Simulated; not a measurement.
Point defect: Mg on a Ga site in GaAs

Level of theory: DFT LDA, scalar-relativistic, plane waves, PAW. (420 eV cutoff, 2×2×2 k-mesh, Gaussian smearing of 0.02 eV, collinear spin in charge 0 alone)

Host crystal, relaxed:

```
CELL_PARAMETERS angstrom
0.00000 2.80169 2.80169
2.80169 0.00000 2.80169
2.80169 2.80169 0.00000
ATOMIC_POSITIONS crystal
Ga 0.00000 0.00000 0.00000
As 0.75000 0.75000 0.75000
```

Supercell of 54 atoms, rows in host cell vectors: 0 0 -3; 0 3 -3; 3 0 -3. Atoms relax at the host's cell from a start displaced at random by 0.06 Å near the defect, so other minima may exist. The cell is small, so energies carry finite-size errors of tenths of an eV. The host's Kohn–Sham gap is 0.49 eV. Charged cells are corrected for image charges with the computed static dielectric tensor (mean 15.8) and aligned with the host's potential at far atoms (alignment terms reach 0.05 eV; the program doubts the alignment in some charges, where it is up to 0.05 eV). No band-filling term is added, and the Fermi level counts from the host's valence band top.

Starting moments were lost in some runs.

Defect: Mg on a Ga site at (0.000, 0.000, 0.000) of the host cell.

Does the neutral defect carry a moment, and how do its surroundings relax?

It adds no moment. The nearest neighbours before are 4 As at 2.43 Å; after relaxation the atoms near the site are 1 As at 2.49 Å, 3 As at 2.50 Å; the largest move is 0.08 Å.

Charges 0, -1 were computed. Which is stable where in the gap?

Among the charges computed the stable one is 0 at the valence band top, changing to -1 at 0.10 eV. In charge 0 the cell has partly filled bands: a level of the defect may be part filled, the carrier may sit in the host's bands, or levels may cross between the k points, so transitions that involve it are doubtful. Levels between neighbouring charges: (0/-1) 0.10 eV.

Cost: 3 runs of about 3.2 core-hours in all, on Intel Xeon Processor @ 2.50GHz (Skylake/Cascade Lake) (shared hosts).